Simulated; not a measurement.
# AlGaN2: ideal shear of a crystal plane

Method: DFT r2SCAN, scalar-relativistic, plane waves, PAW. Cutoff 500 eV, Γ-centred 8×8×3 k-points, Gaussian smearing of 0.05 eV. No spin polarisation. Energies are free energies at this smearing, counted from the undisturbed cell; pressure is positive in compression.

Zero of the scan (relaxed at this level; it needn't be the usual structure):

```
Al Ga N
1.0
    -3.14336    0.00000    0.00000
    -1.57168   -2.72223    0.00000
     0.00000    0.00000   10.18610
Al Ga N
2 2 4
Direct
  0.00000 0.00000 0.34726
  0.00000 0.00000 0.84726
  0.66667 0.66667 0.09625
  0.66667 0.66667 0.59625
  0.66667 0.66667 0.90370
  0.66667 0.66667 0.40370
  0.00000 0.00000 0.16139
  0.00000 0.00000 0.66139
```

The cut lies on the cell's a–b face, a (0 0 1) plane (indices in the standard cell, whose axes needn't be the Cartesian ones shown) of area 8.56 Å², between layers 1.96 Å apart. Vector c is tilted by f times 1·a + 1·b (length 5.444 Å) with the atoms' Cartesian places fixed: one unrelaxed fault a cell. The traction is dγ/du, the slope of γ against the slip u in Å.

```
     f  γ (mJ/m²) traction (GPa)
0.0000          0             0.0
0.0833        379            16.5
0.1667       1402            26.2
0.2500       2467            17.6
0.3333       2852             0.0
0.4167       2670            -4.9
0.5000       2632             4.7
0.5833       3077            12.9
0.6667       3472             0.0
0.7500       2873           -25.1
0.8333       1521           -30.5
0.9167        392           -17.4
```

Task: Read off the first barrier and the stress needed to climb it, and compare with Frenkel's sinusoid.

Result: The first sampled maximum lies at f = 0.333, a slip of 1.81 Å, with γ ≈ 2852 mJ/m², which stands in for the unstable fault energy γ_us, and the steepest sampled slope before it is 26.2 GPa. A sinusoid γ = γ_us sin²(πu/λ) with its maximum there has λ = 3.63 Å and a largest slope πγ_us/λ = 24.7 GPa (1 mJ/m² per Å = 0.01 GPa). The stand-in is too high: a rotation axis of order three or more passes through this point, so the curvature is the same in every direction of the plane and the point is a peak of the γ-surface, which slip goes round.

Task: Is there a metastable fault on this line?

Result: The samples dip to a local minimum of 2632 mJ/m² at f = 0.500. It lies off the rotation axes, between two maxima that lie on them, so it is most likely the pass between two peaks of the γ-surface: a saddle for slip across the line, a better estimate of γ_us, and no metastable fault.

The cut is rigid; relaxing the faces lowers these energies and usually the stresses.

Cost: 12 runs of about 5.5 core-minutes in all, on AMD EPYC 7R43 (Zen 3) (shared hosts).